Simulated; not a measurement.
# TlI under compression and expansion

```
CELL_PARAMETERS angstrom
4.19800 0.00000 0.00000
0.00000 4.19800 0.00000
0.00000 0.00000 4.19800
ATOMIC_POSITIONS crystal
Tl 0.00000 0.00000 0.00000
I 0.50000 0.50000 0.50000
```

The cell is COD entry 9008795, as deposited and not checked against the literature; nothing was relaxed.

Spin–orbit coupling is left out, though it moves levels of the heavy atoms by tenths of an eV or more.

All numbers are computed: DFT, LDA, all-electron LAPW, scalar-relativistic; DFT, LDA, PAW with the program's default frozen-core files, scalar-relativistic.

For LAPW: a Γ-centred 6×6×6 k mesh, Fermi–Dirac smearing of 0.03 eV, basis error target 0.5 meV/atom, no spin polarisation. PAW takes a cutoff of 420 eV at this cell (files made with PBE, cores remade for this functional). The runs share mesh, smearing and spin set-up. Plane-wave (PAW) pressures include the program's estimate of the Pulay term.

The cell above is scaled evenly, with fractional coordinates and shape held.

```csv
V/V(cell),V (Å³/atom),"P, LAPW (GPa)","P, PAW (GPa)","gap on the k mesh, LAPW (eV)","free energy over the lowest listed, PAW (meV/atom)"
0.9400,34.772,-0.90,-0.91,1.24,0.0
0.9600,35.511,-1.37,-1.38,1.32,5.3
0.9800,36.251,-1.78,-1.78,1.40,12.6
0.9900,36.621,?,?,?,?
1.0000,36.991,-2.13,-2.14,1.47,21.7
1.0100,37.361,-2.29,-2.30,1.50,26.8
1.0200,37.731,-2.44,-2.44,1.53,32.3
1.0400,38.471,-2.70,-2.71,1.59,44.2
1.0600,39.211,-2.93,-2.94,1.65,57.2
```

Task: Fill in the row V/V(cell) = 0.9900.

Result: P, LAPW (GPa) = -1.96, P, PAW (GPa) = -1.97, gap on the k mesh, LAPW (eV) = 1.43, free energy over the lowest listed, PAW (meV/atom) = 17.0.

Timing: 18 timed runs behind this (inputs of 2 atoms) took 3.9 to 29 s of wall time each (median 12 s), on one thread of Arm Neoverse V2. Launch command: `dft run input.yaml --threads 1 --pin off --max-ram 3072MiB --backend cpu --events-out ev --progress --plain --runs-dir out`. The hosts were shared, and the program was a development build.
